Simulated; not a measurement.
# Structures of Al3Cu2: which is lowest?

Plane-wave DFT with scalar-relativistic PAW potentials, cutoff 500 eV, Γ-centred meshes chosen by cell and gap, Gaussian smearing with energies taken to zero width. Every cell was relaxed (cell and atoms) in a run of its own, within the symmetry of its start. Functional: r2SCAN.

Relaxed structures (starts from databases or built by putting these elements on another compound's sites):
A. P-3m1, 5 atoms in the computed cell, a = 4.102 Å, c = 4.990 Å; sites (symmetry × multiplicity) Al -3m. × 1 + 3m. × 2, Cu 3m. × 2; start: database
B. R32, 5 atoms in the computed cell, a = 5.588 Å, c = 8.742 Å; sites (symmetry × multiplicity) Al .2 × 9, Cu 3. × 6; start: built

Task: Rank them by energy. Could pressure change the order?

Result:
```csv
structure,group,E − E(lowest) (meV/atom),V (Å³/atom),gap on mesh (eV)
A,P-3m1,0.0,14.54,0.00
B,R32,221,15.76,0.00
```

A is lowest, 221 meV/atom under B. The lowest is also the densest of these, so pressure wouldn't bring one of the others in at first order. Other structures may lie lower than all of these, and vibrations aren't counted.

Of two timed runs behind this (r2SCAN cell relaxation; inputs of 5 atoms), the shorter took 3.2 min of wall time and the longer 4.9 min, on one thread of Arm Neoverse V1 or Arm Neoverse V2. The hosts were shared with other jobs. The program was a development build.
